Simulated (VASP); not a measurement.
Here is a VASP 6.6.1 calculation.

File INCAR:

```
ALGO = Fast
EDIFF = 1E-6
ENCUT = 520
GGA = PS
ISIF = 2
ISMEAR = 0
LASPH = True
LCHARG = False
LREAL = False
LWAVE = False
NBANDS = 33
NELM = 100
PREC = Accurate
SIGMA = 0.1
```

Contents of KPOINTS:

```
k-points
0
Gamma
  12 12 8
```

The input POSCAR:

```
P2W
1.0
    1.5747156455     -5.5666552072      0.0000000000
    1.5747156455      5.5666552072      0.0000000000
    0.0000000000      0.0000000000      4.9543164547
P W
4 2
Direct
    0.5700768670      0.4299231330      0.1172528127
    0.4299231330      0.5700768670      0.6172528127
    0.7030068679      0.2969931321      0.7993983146
    0.2969931321      0.7030068679      0.2993983146
    0.9068587802      0.0931412198      0.0003488727
    0.0931412198      0.9068587802      0.5003488727
```

Potentials or basis: VASP PAW PBE potentials, release 64 (P, W_sv).

Command:

```console
$ cat potpaw_PBE.64/P/POTCAR potpaw_PBE.64/W_sv/POTCAR > POTCAR
$ mpirun -np 1 vasp_std > vasp.out
```

**Question.** Estimate the pressure.

**Answer.** 0.3 GPa.

**Question.** Estimate the largest force.

**Answer.** 0.034 eV/Å.

**Question.** Estimate the band gap on the k mesh.

**Answer.** None (metal or under the smearing width).

Stress tensor (GPa, compression positive):
```
0.36 0.00 0.00
0.00 0.26 0.00
0.00 0.00 0.22
```

Caveat: the PAW data sets were made with another functional, which shifts forces and pressure a little. The run has no spin-orbit coupling, so splittings on W are missing.

Time and hardware: the PBEsol single point behind this (6 atoms in its input) took 12 min of wall time on one MPI rank of Intel Xeon Platinum 8488C (Sapphire Rapids). The host was shared with other jobs, which can slow a run.
